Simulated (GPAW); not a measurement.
# ZnO (P1) in GPAW: a series of runs

One crystal, ZnO, is run at these levels: BEEF-vdW, LDA, r2SCAN; tasks: single point, atomic charges, electron localisation function.

Everything below comes from runs of GPAW 26.7.0. Logs are shortened: lines on timing, memory, paths and dates and some standing lists are left out, and cuts for length are marked. The log counts tension as positive stress, the text compression.

**1. The cell of the first run**

The typed cell holds 2 atoms: a = 3.070 Å, b = 3.094 Å, c = 3.027 Å, α = 63.47°, β = 62.23°, γ = 62.29°.

The cell comes from a database or a generator and needn't be the stable form of this composition.

**2. Single point, BEEF-vdW**

Input file run.py:

```python
from ase.dft.bandgap import bandgap
from ase.io import read, write
from ase.units import Bohr
from gpaw import GPAW, PW
from gpaw.elf import elf_from_dft_calculation

atoms = read('POSCAR')

calc = GPAW(mode=PW(800),
            xc={'name': 'BEEF-vdW', 'backend': 'libvdwxc'},
            kpts={'size': (10, 10, 10), 'gamma': True},
            occupations={'name': 'fermi-dirac', 'width': 0.05},
            nbands=18,
            convergence={'density': 1e-05, 'energy': 1e-05},
            maxiter=150,
            txt='gpaw.txt')
atoms.calc = calc
energy = atoms.get_potential_energy()
forces = atoms.get_forces()
calc.write('gs.gpw')
write('result.traj', atoms)
print(f'Energy: {energy:.6f} eV')
print('Forces (eV/A):')
print(forces.round(4))
print('Fermi level:', round(calc.get_fermi_level(), 4), 'eV')
print(f'Gap: {bandgap(calc)[0]:.4f} eV, direct: {bandgap(calc, direct=True)[0]:.4f} eV')

# fields on the real-space grid
write('density.cube', atoms, data=calc.get_pseudo_density() * Bohr**3)
write('potential.cube', atoms, data=calc.get_electrostatic_potential())
write('elf.cube', atoms, data=elf_from_dft_calculation(calc).data)
```

Input file POSCAR:

```
ZnO
1.0
   -0.0779554800      2.1600576500      2.1802640100
    2.1597757900     -0.1103616900      2.2126702200
    2.1237086700      2.1563967300     -0.0742945600
Zn O
1 1
Direct
    0.9845877400      0.0168589400      0.9781076000
    0.5154122600      0.4831410600      0.5218924000
```

Potentials or basis: GPAW PAW data sets (gpaw-data 1.2.1), pw.

Launch:

```sh
$ OMP_NUM_THREADS=1 python run.py
```

gpaw.txt:

```text
__  _  _
 | _ |_)|_||  |
 |__||  | ||/\| - 26.7.0

Input parameters:
  mode=PW(ecut=800.0),
  convergence={'density': 1e-05, 'energy': 1e-05},
  kpts=MonkhorstPack(size=(10, 10, 10), gamma=True),
  maxiter=150,
  nbands=18,
  occupations=Occupations(name='fermi-dirac', width=0.05),
  xc=XC(name='BEEF-vdW', backend='libvdwxc')

Diagonalizing LCAO Hamiltonian
Converting LCAO to pw mode

         Zn
       O

Atoms  # Å, Bohr magnetons
|   | symbol |        x |        y |        z |    initial magnetic moments |
|---|--------|----------|----------|----------|-----------------------------|
| 0 |     Zn | 2.036873 | 4.234094 | 2.111296 | ( 0.0000,  0.0000,  0.0000) |
| 1 |      O | 2.111645 | 2.185407 | 2.153993 | ( 0.0000,  0.0000,  0.0000) |

Unit cell  # Å
| periodic |         x |         y |         z |  lengths |    angles |
|----------|-----------|-----------|-----------|----------|-----------|
|      yes | -0.077955 |  2.160058 |  2.180264 | 3.070094 | 63.467013 |
|      yes |  2.159776 | -0.110362 |  2.212670 | 3.093981 | 62.231435 |
|      yes |  2.123709 |  2.156397 | -0.074295 | 3.027492 | 62.286351 |

Number of symmetries: 1
Symmetry operations  # r_c * U_cc + t_c -> r_c
|   | kind |            matrix            |
|---|------|------------------------------|
| 0 |  E   |  1, 0, 0,  0, 1, 0,  0, 0, 1 |

BZ-sampling:
  Number of BZ points: 1000
  Number of IBZ points: 504

  Monkhorst-Pack size: [10, 10, 10]
  Monkhorst-Pack shift: [0.05, 0.05, 0.05]

K-points  # in reciprocal-cell coordinates
|     |                                coordinates |     weight |
|-----|--------------------------------------------|------------|
|   0 | (  0.00000000,   0.00000000,   0.00000000) | 0.00100000 |
|   1 | (  0.00000000,   0.00000000,   0.10000000) | 0.00200000 |
|   2 | (  0.00000000,   0.00000000,   0.20000000) | 0.00200000 |
|   3 | (  0.00000000,   0.00000000,   0.30000000) | 0.00200000 |
|   4 | (  0.00000000,   0.00000000,   0.40000000) | 0.00200000 |
|   5 | (  0.00000000,   0.00000000,   0.50000000) | 0.00100000 |
|   6 | (  0.00000000,   0.10000000,  -0.40000000) | 0.00200000 |
|   7 | (  0.00000000,   0.10000000,  -0.30000000) | 0.00200000 |
|   8 | (  0.00000000,   0.10000000,  -0.20000000) | 0.00200000 |
|   9 | (  0.00000000,   0.10000000,  -0.10000000) | 0.00200000 |
| ... |                                            |            |
| 503 | (  0.50000000,   0.50000000,   0.50000000) | 0.00100000 |

Plane wave coefficients: 1125
Cutoff: 800.0 eV

Spin-components: 1 (collinear spins)
Bands:           18
Projectors:      11
Spin-degeneracy: 2
Datatype:        complex128

Density:
  Valence electrons: 18.0
  Components: 1
  Grid points: [21 21 20]
  Charge: 0.0  # |e|

Potential:
  Grid points: [21 21 20]

species:
  Zn:
    name:    Zinc
    Z:       30.0
    valence: 12
    core:    18
    charge:  0.0  # [|e|]
    compensation charges:
      type: gauss
      rc: 0.37  # [Å]
      lmax: 2
    cutoffs:
      filter: 2.14  # [Å]
      core: 2.28  # [Å]
    projectors
    | kind |    occ | energy [eV] | rcut [Å] |
    |------|--------|-------------|----------|
    |   4s |  2.000 |      -5.977 |    1.286 |
    |   4p |  0.000 |      -1.117 |    1.270 |
    |   3d | 10.000 |     -10.142 |    1.180 |
    |    s |        |      21.234 |    1.286 |
    |    p |        |      26.095 |    1.270 |
    |    d |        |      17.070 |    1.180 |

    Using partial waves for Zn as LCAO basis

  O:
    name:    Oxygen
    Z:       8.0
    valence: 6
    core:    2
    charge:  0.0  # [|e|]
    compensation charges:
      type: gauss
      rc: 0.21  # [Å]
      lmax: 2
    cutoffs:
      filter: 1.17  # [Å]
      core: 0.83  # [Å]
    projectors
    | kind |    occ | energy [eV] | rcut [Å] |
    |------|--------|-------------|----------|
    |   2s |  2.000 |     -23.961 |    0.688 |
    |   2p |  4.000 |      -9.029 |    0.598 |
    |    s |        |       3.251 |    0.688 |
    |    p |        |      18.182 |    0.598 |
    |    d |        |       0.000 |    0.619 |

    Using partial waves for O as LCAO basis

Reference energy: -50902.178954  # eV

eigensolver:
  PPCG
  Converge bands: occupied
  niter=2

density mixing:
  MSR1-Mixer
  Pratt-step length: 0.05
  Maximum mixing coefficient: 0.75
  Old densities: 10
  SVD Regularization: 0.005
  Good broyden scale: 1.0
  Trust region scale: 1.0
  Backstep threshold: 4.0
  History deletion threshold: 6.0
  Fourier metric: weight=20.0, sigma=0.015

occupation numbers:
  Fermi-Dirac:
    width: 0.0500  # eV

poisson solver:
  ecut: 6400.0  # eV

xc functional:
  name: vdW-BEEF with libvdwxc
  Mode: serial
  Semilocal: BEEVDW with 2 nearest neighbor stencil
  Corresponding non-local functional: vdW-DF2
  Local blocksize: 42 x 42 x 40
  PAW datasets: PBE

convergence criteria:
- Maximum integral of absolute [dens]ity change: 1e-05 electrons / valence electron
- Maximum [total energy] change in last 3 cyles: 1e-05 eV / valence electron
- Maximum integral of absolute [eigenst]ate change: 4e-08 eV^2 / valence electron
maximum number of iterations: 150

SCF iterations
|iter     | |      energy | eigst |  dens |
|---------|-|-------------|-------|-------|
|iter:   1| |  -98.493242 | +0.19 |       |
|iter:   2| |  -97.943663 | -1.70 | -0.92 |
|iter:   3| |  -96.585827 | -1.40 | -0.98 |
|iter:   4| |  -96.583613 | -2.82 | -1.59 |
|iter:   5| |  -96.586159 | -2.26 | -1.86 |
|iter:   6| |  -96.586248 | -4.44 | -2.70 |
|iter:   7| |  -96.586331c| -4.59 | -3.17 |
|iter:   8| |  -96.586349c| -5.67 | -3.55 |
|iter:   9| |  -96.586349c| -6.89 | -4.63 |
|iter:  10| |  -96.586349c| -7.43c| -5.08c|

Converged in 10 steps
Energy contributions relative to reference atoms: (reference = -50902.178954)

Energy contributions:
  Kinetic:          41.907607
  Coulomb:         -36.932395
  Zero:              0.162216
  External:          0.000000
  Xc:             -101.723774
  Entropy:          -0.000006
  Spinorbit:         0.000000
  ----------------------------
  Free energy:     -96.586352
  Extrapolated:    -96.586349

dipole moment: (-0.244212, 7.621109, -0.162024)  # |e|*Ang

Fermi level: 4.994
Eigenvalues  # (at kpt = [0.000, 0.000, 0.000])
| band index |      eig [eV] | occ [0-2] |
|------------|---------------|-----------|
|          0 |       -13.151 |     2.000 |
|          1 |        -0.549 |     2.000 |
|          2 |        -0.519 |     2.000 |
|          3 |        -0.448 |     2.000 |
|          4 |        -0.411 |     2.000 |
|          5 |        -0.287 |     2.000 |
[... 10 lines left out ...]
|         16 |        24.424 |     0.000 |
|         17 |        28.081 |     0.000 |

Gap: 0.699 eV
Transition (v -> c):
  (s=0, k=46, n=8, [0.00, 0.50, 0.00]) -> (s=0, k=0, n=9, [0.00, 0.00, 0.00])
Direct/indirect transitions are different
Direct gap: 1.344 eV
Transition at: (s=0, k=0, n=8, [0.00, 0.00, 0.00])

Forces  # eV/Ang
|        x |        y |        z |
|----------|----------|----------|
|  0.01642 |  0.32959 | -0.01127 |  # Zn   0
| -0.01651 | -0.32989 |  0.01118 |  # O    1

# Writing to gs.gpw (mode='')
```

It took 3.8 min on 1 thread of Intel Xeon Platinum 8488C (Sapphire Rapids), shared host; peak memory 0.45 GiB.

What came out:

* Free energy: -96.5864 eV
* Largest force: 0.330 eV/Å
* Band gap on the k mesh: 0.70 eV, indirect (least direct gap 1.34 eV)

Forces in eV/Å, atoms in the order of the input:
```
Zn   0.016  0.330 -0.011
O   -0.017 -0.330  0.011
```

Caveat: the PAW data sets were made with another functional, which shifts forces and pressure a little.

**3. Atomic charges, LDA**

Input file run.py:

```python
import numpy as np
from ase import Atoms
from ase.dft.bandgap import bandgap
from ase.io import write
from ase.units import Bohr, GPa
from gpaw import GPAW, PW
from gpaw.analyse.hirshfeld import HirshfeldPartitioning

atoms = Atoms(['Zn', 'O'],
              cell=[[-0.07795548, 2.16005765, 2.18026401],
                    [2.15977579, -0.11036169, 2.21267022],
                    [2.12370867, 2.15639673, -0.07429456]],
              scaled_positions=[[0.98458774, 0.01685894, 0.9781076],
                                [0.51541226, 0.48314106, 0.5218924]],
              pbc=True)

calc = GPAW(mode=PW(800),
            xc='LDA',
            kpts={'size': (10, 10, 10), 'gamma': True},
            occupations={'name': 'fermi-dirac', 'width': 0.05},
            nbands=18,
            convergence={'density': 1e-05, 'energy': 1e-05},
            maxiter=150,
            legacy_gpaw=True,
            txt='gpaw.txt')
atoms.calc = calc
energy = atoms.get_potential_energy()
forces = atoms.get_forces()
stress = atoms.get_stress()
calc.write('gs.gpw')
write('result.traj', atoms)
print(f'Energy: {energy:.6f} eV')
print('Forces (eV/A):')
print(forces.round(4))
print('Stress (GPa):', (stress / GPa).round(3))
print('Fermi level:', round(calc.get_fermi_level(), 4), 'eV')
print(f'Gap: {bandgap(calc)[0]:.4f} eV, direct: {bandgap(calc, direct=True)[0]:.4f} eV')

hirshfeld = HirshfeldPartitioning(calc)
print('Hirshfeld charges:', *np.round(hirshfeld.get_charges(), 4))
print('Hirshfeld volume ratios:', *np.round(hirshfeld.get_effective_volume_ratios(), 4))

# fields on the real-space grid
write('density.cube', atoms, data=calc.get_pseudo_density() * Bohr**3)
write('potential.cube', atoms, data=calc.get_electrostatic_potential())
```

Potentials or basis: the program's PAW data sets (release 1.2.1) made for this functional, pw.

Launch:

```sh
$ OMP_NUM_THREADS=1 python run.py
```

Run time: 3.1 min. Hardware: 1 thread of Intel Xeon Platinum 8488C (Sapphire Rapids), shared host; peak memory 0.54 GiB.

Results (log left out):

```
Free energy            : -10.4704 eV
Pressure               : -20.6 GPa
Largest force          : 0.084 eV/Å
Band gap on the k mesh : 0.38 eV, indirect (least direct gap 1.11 eV)
Hirshfeld charges      : Zn +0.32; O -0.32 e
```

Forces on the atoms (eV/Å):
```
Zn   0.007  0.082  0.017
O   -0.007 -0.082 -0.017
```

Stress tensor (GPa, compression positive):
```
-22.27   4.35   1.32
  4.35 -17.41   3.70
  1.32   3.70 -22.00
```

Levels at points of the mesh, in eV from the valence-band top:
```tsv
k point	band 5	band 6	band 7	band 8	band 9	band 10	band 11	band 12	band 13	band 14
(0.00, 0.00, 0.00)	-4.81	-4.67	-1.24	-1.06	-0.73	0.38	16.08	16.39	17.15	17.67
(0.00, 0.00, 0.50)	-4.55	-4.49	-3.66	-0.10	-0.04	5.22	7.94	12.15	12.42	18.16
(0.00, 0.50, 0.00)	-4.54	-4.52	-3.76	-0.09	0.00	5.43	7.71	12.32	13.14	18.56
(0.00, 0.50, 0.50)	-4.42	-4.39	-4.17	-2.58	-2.04	3.52	10.01	10.57	13.93	14.73
(0.50, 0.00, 0.00)	-4.53	-4.51	-3.69	-0.17	-0.02	5.21	7.91	11.89	12.94	18.22
(0.50, 0.00, 0.50)	-4.43	-4.39	-4.19	-2.54	-2.22	3.56	9.91	10.96	13.96	14.60
(0.50, 0.50, 0.00)	-4.43	-4.40	-4.21	-2.53	-1.93	3.52	9.71	10.86	14.12	15.12
(0.50, 0.50, 0.50)	-4.49	-4.46	-3.48	-0.22	-0.10	4.86	8.41	11.23	11.59	17.35
```

Caveat: so large a pressure means that the cell lies far from this level's equilibrium, or that cutoff or potentials fall short. A k mesh can miss the band edges.

**4. Electron localisation function, r2SCAN**

Input file run.py:

```python
from ase.dft.bandgap import bandgap
from ase.io import read, write
from ase.units import Bohr, GPa
from gpaw import GPAW, PW
from gpaw.elf import elf_from_dft_calculation

atoms = read('ZnO.cif')

calc = GPAW(mode=PW(800),
            xc='MGGA_X_R2SCAN+MGGA_C_R2SCAN',
            kpts={'size': (10, 10, 10), 'gamma': True},
            occupations={'name': 'fermi-dirac', 'width': 0.05},
            nbands=18,
            convergence={'density': 1e-05, 'energy': 1e-05},
            maxiter=150,
            txt='gpaw.txt')
atoms.calc = calc
energy = atoms.get_potential_energy()
forces = atoms.get_forces()
stress = atoms.get_stress()
calc.write('gs.gpw')
write('result.traj', atoms)
print(f'Energy: {energy:.6f} eV')
print('Forces (eV/A):')
print(forces.round(4))
print('Stress (GPa):', (stress / GPa).round(3))
print('Fermi level:', round(calc.get_fermi_level(), 4), 'eV')
print(f'Gap: {bandgap(calc)[0]:.4f} eV, direct: {bandgap(calc, direct=True)[0]:.4f} eV')

# fields on the real-space grid
write('density.cube', atoms, data=calc.get_pseudo_density() * Bohr**3)
write('potential.cube', atoms, data=calc.get_electrostatic_potential())
write('elf.cube', atoms, data=elf_from_dft_calculation(calc).data)
```

Input file ZnO.cif:

```cif
data_ZnO
_cell_length_a 3.07009402
_cell_length_b 3.09398136
_cell_length_c 3.02749154
_cell_angle_alpha 63.46701266
_cell_angle_beta 62.23143480
_cell_angle_gamma 62.28635133
_space_group_name_H-M_alt 'P1'
_space_group_name_Hall 'P 1'
_space_group_IT_number 1
loop_
_space_group_symop_operation_xyz
'x,y,z'
loop_
_atom_site_label
_atom_site_type_symbol
_atom_site_symmetry_multiplicity
_atom_site_Wyckoff_symbol
_atom_site_fract_x
_atom_site_fract_y
_atom_site_fract_z
_atom_site_occupancy
Zn1 Zn 1 a 0.9845877400 0.0168589400 0.9781076000 1
O1 O 1 a 0.5154122600 0.4831410600 0.5218924000 1
```

Potentials or basis: GPAW PAW data sets (gpaw-data 1.2.1), pw.

Launch:

```sh
$ OMP_NUM_THREADS=1 python run.py
```

It took 11 min on 1 thread of Intel Xeon Platinum 8488C (Sapphire Rapids), shared host; peak memory 0.52 GiB.

It converged, with:

```yaml
Free_energy: -16.9552 eV
Pressure: -14.0 GPa
Largest_force: 0.188 eV/Å
Band_gap_on_the_k_mesh: 1.01 eV, indirect (least direct gap 1.77 eV)
```

Forces in eV/Å, atoms in the order of the input:
```
Zn   0.136 -0.063  0.111
O   -0.136  0.065 -0.111
```

Stress tensor (GPa, compression positive):
```
 -9.50   1.99   4.59
  1.99 -18.19   1.48
  4.59   1.48 -14.20
```

Levels at points of the mesh, in eV from the valence-band top:
```tsv
k point	band 6	band 7	band 8	band 9	band 10	band 11	band 12	band 13
(0.00, 0.00, 0.00)	-4.67	-1.25	-1.08	-0.76	1.01	17.10	17.47	18.28
(0.00, 0.00, 0.50)	-4.49	-3.62	-0.11	-0.04	6.02	8.90	13.29	13.54
(0.00, 0.50, 0.00)	-4.52	-3.72	-0.10	0.00	6.24	8.66	13.46	14.28
(0.00, 0.50, 0.50)	-4.39	-4.20	-2.59	-2.06	4.46	11.06	11.38	15.21
(0.50, 0.00, 0.00)	-4.51	-3.65	-0.16	-0.02	6.02	8.87	13.02	14.07
(0.50, 0.00, 0.50)	-4.39	-4.23	-2.55	-2.24	4.51	10.95	11.74	15.25
(0.50, 0.50, 0.00)	-4.40	-4.25	-2.54	-1.95	4.46	10.74	11.68	15.43
(0.50, 0.50, 0.50)	-4.46	-3.45	-0.22	-0.10	5.65	9.41	12.33	12.69
```

Caveat: the PAW data sets were made with another functional, which shifts forces and pressure a little. A k mesh can miss the band edges.

**5. The runs side by side**

```csv
task,level,potentials or basis,older calculator (legacy_gpaw),gap on the mesh (eV),pressure (GPa),largest force (eV/Å)
single point,BEEF-vdW,"GPAW PAW data sets (gpaw-data 1.2.1), pw",-,0.70,-,0.33
atomic charges,LDA,"the program's PAW data sets (release 1.2.1) made for this functional, pw",yes,0.38,-20.6,0.08
electron localisation function,r2SCAN,"GPAW PAW data sets (gpaw-data 1.2.1), pw",-,1.01,-14.0,0.19
```

Alike in all rows: no spin polarisation; cell all atoms moved at random, sigma 0.1 Å a component, cell strained at random, sigma 0.03; k mesh 10 × 10 × 10; cutoff (eV) 800; smearing fermi-dirac 0.05 eV.

Caveats: the PAW data sets were made with another functional, which shifts forces and pressure a little (some runs); so large a pressure means that the cell lies far from this level's equilibrium, or that cutoff or potentials fall short (some runs).

Total energies depend on the potentials used, so only differences within one code and one set of settings carry meaning.
